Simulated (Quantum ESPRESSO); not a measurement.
Runs of Quantum ESPRESSO 7.5 on AlAs. It takes space group F-43m (No. 216, cubic). Conventional cell: a = 5.661 Å, b = 5.661 Å, c = 5.661 Å, α = 90.00°, β = 90.00°, γ = 90.00°. As (site symmetry -43m) is surrounded by 4 Al at 2.45 Å. Al (site symmetry -43m) is surrounded by 4 As at 2.45 Å. 

```tsv
task	level	potentials or basis	k mesh	cutoff (eV)	smearing	SCF threshold	q mesh for exact exchange	cutoff for exact exchange	mesh quality	gap on the mesh (eV)	pressure (GPa)	V0 of scaled cells (Å³/atom)	B0 (GPa)
equation of state	B86bPBE	PseudoDojo 0.4.1 SR PBE standard	8 × 8 × 8	1143	fermi-dirac 0.05 eV	4e-10 Ry	-	-	not flagged	-	-	(a)	(d)
equation of state	PBE	SSSP 1.3 efficiency PBE	8 × 8 × 8	748	fermi-dirac 0.05 eV	4e-10 Ry	-	-	not flagged	-	-	(c)	68
band structure	EV93	PseudoDojo 0.4.1 SR PBE standard	8 × 8 × 8	1143	fermi-dirac 0.05 eV	4e-10 Ry	-	-	not flagged	(b)	12.2	-	-
band structure	Q2D	PseudoDojo 0.4.1 SR PBE standard	8 × 8 × 8	1143	fermi-dirac 0.05 eV	4e-10 Ry	-	-	not flagged	1.25	-1.0	-	-
equation of state	PBE	SPMS 1.0 PBE	8 × 8 × 8	952	fermi-dirac 0.05 eV	4e-10 Ry	-	-	not flagged	-	-	23.50	67
equation of state	SOGGA	PseudoDojo 0.4.1 SR PBE standard	8 × 8 × 8	1143	fermi-dirac 0.05 eV	4e-10 Ry	-	-	not flagged	-	-	22.72	74
```

Alike in all rows: no spin polarisation; cell as given.

Problem. Estimate the missing entries.

Solution. (a) 23.60; (b) 2.29; (c) 23.54; (d) 66.

Caveats: the potentials were made for another functional, which shifts forces and pressure (some runs); the potentials were made for a functional far from this one (some runs); SOGGA exchange is joined with the correlation of PBE here (some runs).

A k mesh can miss the band edges, and the runs leave out spin-orbit coupling on As.

Wall times with 2 atoms in the input: Q2D band structure, 62 s; EV93 band structure, 63 s; B86bPBE equation of state, 2.9 min; PBE equation of state (2 runs), 2 to 4 min each; SOGGA equation of state, 3 min. They ran on one thread of Arm Neoverse V1 or Arm Neoverse V2. Launch command of the longest: `OMP_NUM_THREADS=1 pw.x -in pw.in > pw.out`. The times give a sense of scale, and aren't a controlled comparison. The hosts were shared, so the times are rough.
